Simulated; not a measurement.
How many states can DFT+U reach in K2CuF4 (I4/mmm)?

All numbers are calculated (PBE+U, U_eff = 8.0 eV (Dudarev form) on Cu d, fully localised double counting, scalar-relativistic datasets, 420 eV, PAW set soft_2, 6×6×6 mesh, Gaussian smearing of 0.05 eV) with a plane-wave PAW code.

```
K Cu F
1.0
    -2.07350    2.07350    6.36500
     2.07350   -2.07350    6.36500
     2.07350    2.07350   -6.36500
K Cu F
2 1 4
Cartesian
  0.0000 0.0000 4.5433
  0.0000 0.0000 8.1867
  0.0000 0.0000 0.0000
  2.0735 0.0000 0.0000
  0.0000 2.0735 0.0000
  0.0000 0.0000 1.9388
  0.0000 0.0000 10.7912
```

The structure is that of a cell as deposited in COD, unrelaxed.

Cell and atoms stay fixed, and the cell was started in 11 ways, without spin–orbit coupling. The starts were built for 9 d electrons on Cu, a formal count that the converged states needn't keep. Starting moments of the plain starts: Cu3 1.00 μB (atoms counted from 1).

Energies count from the lowest free state found; constrained states (a lock kept on the moments, or spin off) can lie above or below free ones. A natural orbital (eigenvector of a shell's occupation matrix) is counted as filled above 0.75 (0.9 in a metal) and as partly filled from 0.35 up to that; ↑ and ↓ are the spin channels.

```tsv
state	reached from	ΔE (meV/atom)	gap (eV)	P (GPa)	cell spin moment (μB)	site spin moments (μB)	shell filling	Hubbard energy (eV/cell)	flags
1	from atoms, default search; from atoms, symmetry kept, no search; random orbitals: single harmonics, high spin (draw 1); 6 more	0.0	2.50	2.1	1.00	Cu 0.82	Cu 5↑ 4↓, 9.14 e	0.70	–
2	random orbitals: single harmonics, high spin (draw 6)	71.5	2.03	3.0	1.00	Cu 0.86	Cu 5↑ 4↓, 9.09 e	0.58	–
3	random orbitals: single harmonics, high spin (draw 4)	164.3	2.33	5.0	1.00	Cu 0.90	Cu 5↑ 4↓, 9.00 e	0.29	–
```

The lowest free state (state 1) has a gap of 2.50 eV and a whole-number cell moment of 1 μB, as a collinear insulator must have. Its natural occupations are Cu3 spin up: 0.99 1.00 1.00 1.00 1.00; Cu3 spin down: 0.18 0.99 1.00 1.00 1.00. Since all bands are wholly filled or empty, the fractional occupations (0.18) come from mixing of the shell with the neighbours' orbitals (covalency), not from partly filled bands. The Hubbard potential on a natural orbital is U(½ − λ), so on Cu3 an orbital at λ = 0.99 is pushed 6.6 eV below one at λ = 0.18 of the same spin (U × 0.82). The gap is 2.50 eV; it is smaller, since bands have width and a band edge can belong to other orbitals than these. The crystal field splits d orbitals too, which this count leaves out.

State 2 lies 71.5 meV/atom higher, or 0.50 eV per cell. It has a gap of 2.03 eV and a whole-number cell moment of 1 μB, as a collinear insulator must have; natural occupations Cu3 spin up: 0.99 0.99 1.00 1.00 1.00; Cu3 spin down: 0.12 0.99 1.00 1.00 1.00. Both fill the same number of orbitals in each spin, so they differ in which orbitals are filled. With J = 0 the Hubbard energy is (U/2) Σ λ(1 − λ), a penalty on fractional natural occupations. The sums Σ λ(1 − λ) over the cell's shells are 0.18 for state 1 and 0.14 for state 2, which at U/2 = 4.00 eV give 0.70 and 0.58 eV per cell. Of the difference of 0.50 eV per cell, the Hubbard term gives -0.13 eV and all other terms 0.63 eV, so the other terms decide the order against the Hubbard term. The other terms are taken on each state's own density, so they aren't the result of a run without U.

With one Cu ion in the cell, Cu moments can't oppose each other.

In the lowest free state the fixed cell carries a pressure of 2.1 GPa (the cell is smaller than this level of theory would relax to); relaxing would change energies and could change the order of close states.

A still lower state can't be excluded. U is one value of a scan, not fitted to this compound, so the states needn't resemble the real material's. Gaps are Kohn–Sham gaps over the k-mesh alone and may be smaller between its points.

Run times: 11 timed runs behind this (inputs of 7 atoms) took 11 s to 2.3 min of wall time each (median 38 s), on 4 threads of Arm Neoverse V1. Launch command: `dft run input.yaml --threads 4 --pin off --max-ram 6144MiB --backend cpu --events-out ev --progress --plain --runs-dir out`. The hosts were shared, and the program was a development build.
